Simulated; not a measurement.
Band structure of GdTiGe

```
Gd Ti Ge
1.0
     4.06900    0.00000    0.00000
     0.00000    4.06900    0.00000
     0.00000    0.00000    7.72500
Gd Ti Ge
2 2 2
Direct
  0.50000 0.00000 0.65200
  0.00000 0.50000 0.34800
  0.00000 0.00000 0.00000
  0.50000 0.50000 0.00000
  0.50000 0.00000 0.23700
  0.00000 0.50000 0.76300
```

Atom numbers follow the list: Gd1, Gd2, Ti3, Ti4, Ge5, Ge6.

The cell is COD entry 1522057, as deposited and not checked against the literature; nothing was relaxed.

Semilocal functionals without a Hubbard term describe localised f shells poorly; where the shell is localised, the real material differs.

Other magnetic orders may lie lower; this is the state that the run reached.

No spin–orbit coupling, which matters for the heavy atoms here.

The calculation used DFT, PBE, all-electron LAPW, scalar-relativistic.

Settings: a Γ-centred 7×7×4 k mesh, Fermi–Dirac smearing of 0.08 eV, basis error target 1 meV/atom, spin-polarised from start moments Gd1 7, Gd2 7 μB, ending with a cell moment of 13.89 μB.

Points in fractions of the reciprocal vectors of this cell: Γ (0, 0, 0), X (0, 0.5, 0), M (0.5, 0.5, 0), Z (0, 0, 0.5), R (0, 0.5, 0.5), A (0.5, 0.5, 0.5). The path joins them by straight lines in the order Γ–X–M–Γ–Z–R–A–Z–X; legs that retrace an earlier one aren't tabulated. Energies are in eV from the Fermi level.

List the spin-up levels at Γ between -14 and 3.5 eV.

-9.29, -8.32, -4.36, -4.34 (×2), -4.32 (×3), -4.31, -4.30, -4.29, -4.27 (×2), -4.27 (×2), -4.26, -4.06, -2.35, -1.54 (×2), -1.26, -0.95, -0.29, -0.07, 0.04 (×2), 0.68, 1.39 (×2), 1.89, 2.34, 2.42, 2.85 (×2), 3.15, 3.44 (×2), 3.49.

List the spin-up levels at R between -14 and 3.5 eV.

-7.90 (×2), -4.37 (×2), -4.32 (×4), -4.30 (×2), -4.28 (×2), -4.27 (×2), -4.27 (×2), -4.01 (×2), -1.87 (×2), -1.42 (×2), -0.56 (×2), 0.60 (×2), 1.14 (×2), 1.46 (×2), 1.74 (×2), 2.04 (×2).

List the spin-down levels at A between -14 and 3.5 eV.

-7.89 (×2), -3.19 (×2), -1.87 (×2), -1.44 (×2), -0.61 (×2), -0.42 (×2), 0.83 (×2), 0.86 (×2), 0.95 (×2), 0.95 (×2), 0.96 (×2), 0.98 (×2), 0.99 (×2), 1.01 (×2), 1.71 (×2), 2.21 (×2), 3.40 (×2).

What is the band gap?

none: bands cross the Fermi level, a metal.

Run time: the run behind this (6 atoms in its input) took 3.2 min of wall time on 2 threads (processor not recorded). The program was a development build.
